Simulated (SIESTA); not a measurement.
**Cu3Sn under changes of volume**

One of the cells (14.652 Å³/atom); the others are scaled copies at fixed shape and fractional positions:

```xyz
4
Lattice="0.0000 3.0830 3.0830 3.0830 0.0000 3.0830 3.0830 3.0830 0.0000" Properties=species:S:1:pos:R:3 pbc="T T T"
Sn    0.0000    0.0000    0.0000
Cu    1.5415    1.5415    1.5415
Cu    4.6245    4.6245    4.6245
Cu    3.0830    3.0830    3.0830
```

The cell comes from a database or a generator and needn't be the stable form of this composition.

- Program: SIESTA 5.4.2
- Functional: LDA
- Potentials or basis: PseudoDojo 0.4 standard (LDA files)
- Basis: DZP (energy shift 0.003 Ry; two zetas on semicore shells)
- Grid cutoff: 800 Ry
- Energy shift: 0.003 Ry
- k mesh: 8 × 8 × 8
- Occupations: fermi-dirac, width 0.05 eV
- Spin: no spin polarisation

| volume (Å³/atom) | energy over the lowest point (meV/atom) | pressure (GPa) |
| --- | --- | --- |
| 13.773 | 0.00 | -3.6 |
| 14.066 | 8.80 | -6.0 |
| 14.359 | 21.89 | -8.3 |
| 14.652 | 38.68 | -10.0 |
| 14.945 | 58.35 | -11.5 |
| 15.238 | 80.69 | -13.0 |
| 15.531 | ? | ? |

Question: What does the run at 15.531 Å³/atom give?

Answer: Energy over the lowest point 105.53 meV/atom; pressure -14.1 GPa.

Worked out: A Birch-Murnaghan fit of order 3 (a polynomial in V^(-2/3)) to the other rows has its minimum at 13.44 Å³/atom, just outside them, with B0 = V·E''(V) = 153 GPa and B' = 6.4. It gives 105.06 meV/atom at 15.531 Å³/atom, against the run's 105.53, and -dE/dV = -13.8 GPa, against -14.1.

Energies are extrapolated to zero smearing.

Caveats: short orbitals over semicore shells can move pressures by several GPa; the basis of atomic orbitals isn't converged, which shifts pressures, moduli and gaps.

Timing: 7 timed runs behind this (LDA single point; inputs of 4 atoms) needed 2.1 to 2.2 min of wall time each (median 2.2 min), on one thread of Arm Neoverse V1. Launch command of the longest: `siesta Cu3Sn.fdf > Cu3Sn.out 2>&1`. The hosts were shared, so the times are rough.
